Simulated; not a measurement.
In: from pressures at one cell to lattice constants

```
In
1.0
    -1.69471    1.69471    2.29737
     1.69471   -1.69471    2.29737
     1.69471    1.69471   -2.29737
In
1
Direct
  0.00000 0.00000 0.00000
```

Structure from Materials Project entry mp-85 (possibly hypothetical), not relaxed further.

Spin–orbit coupling is left out, though it moves levels of the heavy atoms by tenths of an eV or more.

All-electron LAPW, scalar-relativistic.

The runs use a Γ-centred 17×17×17 k mesh, Fermi–Dirac smearing of 0.03 eV, basis error target 0.5 meV/atom, no spin polarisation.

With PBE, a Birch–Murnaghan fit over five volumes gives V0 = 27.47 Å³/atom, B0 = 35.8 GPa and B0′ = 5.27. At the listed cell (26.39 Å³/atom) the functionals give these pressures:

| functional | P (GPa) |
| --- | --- |
| PBE | 1.59 |
| LDA | -2.93 |
| PBEsol | -1.33 |
| r²SCAN | -0.17 |

(1) Taking the stiffness at this cell, B = B0 + B0′P = 44.2 GPa, to hold for all functionals, estimate each one's zero-pressure volume for this shape.

Results:

(1) Murnaghan's form from the cell, V0 = V (1 − B0′P/B)^(−1/B0′), gives LDA 24.93, PBEsol 25.67, r²SCAN 26.29 Å³/atom, against 27.47 for PBE; in length, LDA -3.2 %, PBEsol -2.2 %, r²SCAN -1.4 % from PBE. Each functional's own stiffness differs, by 20 to 30 % at times, and the shifts of volume are uncertain by as much.

Run times: 8 timed runs behind this needed 13 to 37 s of wall time each (median 16 s), on one thread (processor not recorded). The program was a development build.
